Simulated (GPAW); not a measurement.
## MoP: relaxation of cell and atoms with PBE+D3(BJ)

Crystal: MoP.

```xyz
2
Lattice="3.2230 0.0000 0.0000 -1.6115 2.7912 0.0000 0.0000 0.0000 3.1910" Properties=species:S:1:pos:R:3 pbc="T T T"
Mo    0.0000    0.0000    0.0000
P     0.0000    1.8608    1.5955
```

| Quantity | Value |
| --- | --- |
| Program | GPAW 26.7.0 |
| Task | relaxation of cell and atoms |
| Functional | PBE |
| Dispersion | D3(BJ) |
| Potentials or basis | GPAW PAW data sets (gpaw-data 1.2.1) |
| Cutoff | 600 eV |
| Basis | pw |
| k mesh | 7 × 7 × 6 |
| Occupations | fermi-dirac, width 0.05 eV |
| Spin | no spin polarisation |
| Maxiter | 150 |
| Optimizer | FIRE |
| Fmax | 0.05 eV/Å |
| Max steps | 60 |

| Property | Result |
| --- | --- |
| Relaxed volume | 14.10 Å³/atom |
| Relaxed cell | a = 3.205 Å, b = 3.205 Å, c = 3.169 Å, α = 90.00°, β = 90.00°, γ = 120.00° |
| Space group after relaxing (to 0.05 Å) | P-6m2 (No. 187) |
| Energy gained by relaxing | 3.4 meV/atom |
| Ionic steps | 9 |
| Pressure after relaxing | 0.0 GPa |
| Band gap on the k mesh | none (metal or under the smearing width) |
| Dispersion energy per atom | -0.640 eV |

The path:
```
step  energy change (eV)  largest force (eV/Å)  pressure (GPa)  volume (Å³)
   1              0.0000                0.0000           -4.22        28.71
   2             -0.0037                0.0000           -2.93        28.54
   3             -0.0067                0.0000           -0.67        28.27
   4             -0.0055                0.0000            1.91        27.98
   5             -0.0057                0.0000            1.76        27.99
   6             -0.0061                0.0000            1.45        28.03
   7             -0.0065                0.0000            1.03        28.08
   8             -0.0068                0.0000            0.53        28.13
   9             -0.0069                0.0000           -0.01        28.19
```

Final structure:
```cif
data_structure
_symmetry_space_group_name_H-M 'P 1'
_symmetry_Int_Tables_number 1
_cell_length_a 3.2053
_cell_length_b 3.2053
_cell_length_c 3.1687
_cell_angle_alpha 90.000
_cell_angle_beta 90.000
_cell_angle_gamma 120.000
_cell_volume 28.19
loop_
_atom_site_label
_atom_site_type_symbol
_atom_site_fract_x
_atom_site_fract_y
_atom_site_fract_z
_atom_site_occupancy
Mo1 Mo 0.00000 0.00000 0.00000 1
P1 P 0.33333 0.66667 0.50000 1
```

Levels at points of the mesh, in eV from the Fermi level:
```csv
k point,band 8,band 9,band 10,band 11,band 12,band 13
"(0.00, 0.00, 0.00)",-3.26,-0.59,0.38,0.38,4.30,4.30
"(0.00, 0.00, 0.50)",-2.67,-1.62,-1.62,1.45,3.05,3.05
```

It took 60 s on 1 thread of Arm Neoverse V2, with other jobs on the host, peak memory 0.22 GiB.

Caveat: the real-space grid changes only in steps as the cell moves; pairwise dispersion overbinds metals, which lowers pressure and volume.
